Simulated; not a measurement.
EuZn2Sb2:

```
Eu Sb Zn
1.0
     4.51087    0.00000    0.00000
    -2.25543    3.90652    0.00000
     0.00000    0.00000    7.52255
Eu Sb Zn
1 2 2
Cartesian
  0.0000 0.0000 0.0000
  0.0000 2.6043 2.0117
  2.2554 1.3022 5.5108
  0.0000 2.6043 4.8031
  2.2554 1.3022 2.7194
```

The cell is a database's computed one.

* Program: an electronic-structure code
* Task: relaxation of cell and atoms
* Functional: BLYP
* Dispersion: D3(BJ)
* Potentials or basis: built-in PAW
* Cutoff: 420 eV (not typed: the program's choice for these potentials)
* k mesh: 7 × 7 × 4
* Occupations: fermi-dirac, width 0.05 eV
* Spin: collinear spin, ferromagnetic start
* Starting moments: [7.0, 0.0, 0.0, 0.0, 0.0] μB

At the start: volume 26.51 Å³/atom.

Task: How do energy, volume and symmetry change on relaxing?

Result: It ends after 6 steps and the volume is 25.39 Å³/atom (-4.2 %); space group P-3m1 (No. 164, to 0.05 Å); moment 6.94 μB per cell.

Step by step:
```
step  energy change (eV)  largest force (eV/Å)  volume (Å³)
   1              0.0000                0.2319       132.56
   2             -0.0404                0.2639       125.72
   3             -0.0494                0.1207       126.38
   4             -0.0524                0.0162       127.09
   5             -0.0526                0.0079       126.97
   6             -0.0506                0.0080       126.97
```

Final structure:
```xyz
5
Lattice="4.4893 0.0000 0.0000 -2.2446 3.8878 0.0000 0.0000 0.0000 7.2745" Properties=species:S:1:pos:R:3 pbc="T T T"
Eu    0.0000    0.0000    0.0000
Sb    0.0000    2.5919    1.8928
Sb    2.2446    1.2959    5.3817
Zn    0.0000    2.5919    4.6526
Zn    2.2446    1.2959    2.6219
```

Caveat: the plane-wave basis is chosen anew once the cell has moved, so the energies of steps on either side of that aren't comparable; a cell with one magnetic atom can't hold antiferromagnetic order, which such compounds often take; without U or exact exchange the f levels are misplaced, which can shift volumes; the PAW data sets come from PBE, with cores solved anew for the run's functional, which leaves a small shift of forces and pressure.

Time and hardware: the BLYP+D3(BJ) cell relaxation behind this (5 atoms in its input) took 26 s (wall time) on 2 threads of AMD EPYC 9R45 (Zen 5), with a peak memory of 0.71 GiB. The command was `dft run input.yaml --threads 2 --pin off --max-ram 5632MiB --backend cpu --events-out ev --progress --plain --runs-dir out`. The host was shared, and the program was a development build.
